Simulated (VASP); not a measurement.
Runs of VASP 6.6.1 on Cs2InAgCl6. Symmetry: Fm-3m, No. 225, cubic system. Conventional cell: a = 10.469 Å, b = 10.469 Å, c = 10.469 Å, α = 90.00°, β = 90.00°, γ = 90.00°. Cs (site symmetry -43m) is surrounded by 12 Cl at 3.70 Å. Around In (site symmetry m-3m) lie 6 Cl at 2.51 Å. Ag (site symmetry m-3m) is surrounded by 6 Cl at 2.72 Å. Cl (site symmetry 4mm) has 1 In at 2.51 Å and 1 Ag at 2.72 Å as nearest neighbours. 

```tsv
cell	target pressure	gap on the mesh (eV)	pressure (GPa)	largest force (eV/Å)
relaxed to 10 GPa	10 GPa	(a)	10.0	-
relaxed to 2 GPa	2 GPa	0.62	2.0	0.01
relaxed to 20 GPa	20 GPa	0.66	20.0	-
relaxed to 5 GPa	5 GPa	0.62	5.0	0.01
```

Alike in all rows: task relaxation of cell and atoms; level LDA; potentials or basis VASP PAW LDA potentials, release 64 (Cs_sv, In_d, Ag, Cl); no spin polarisation; k mesh 4 × 4 × 4; cutoff (eV) 600; smearing fermi-dirac 0.05 eV.

Task: Estimate the missing entries.

Result: (a) 0.63.

Caveats: the cell is relaxed towards a set pressure, so the enthalpy falls and the energy may rise; spin-orbit coupling is left out, which moves the levels of the heavy elements.

A k mesh can miss the band edges, and the runs leave out spin-orbit coupling on Ag, Cs, In.

Time and hardware: 4 timed runs behind this (LDA cell relaxation; inputs of 10 atoms) took 10 to 17 min of wall time each, on one MPI rank of Intel Xeon Platinum 8559C (Emerald Rapids). Launch command: `mpirun -np 1 vasp_std > vasp.out`. The hosts were shared, so the times are rough.
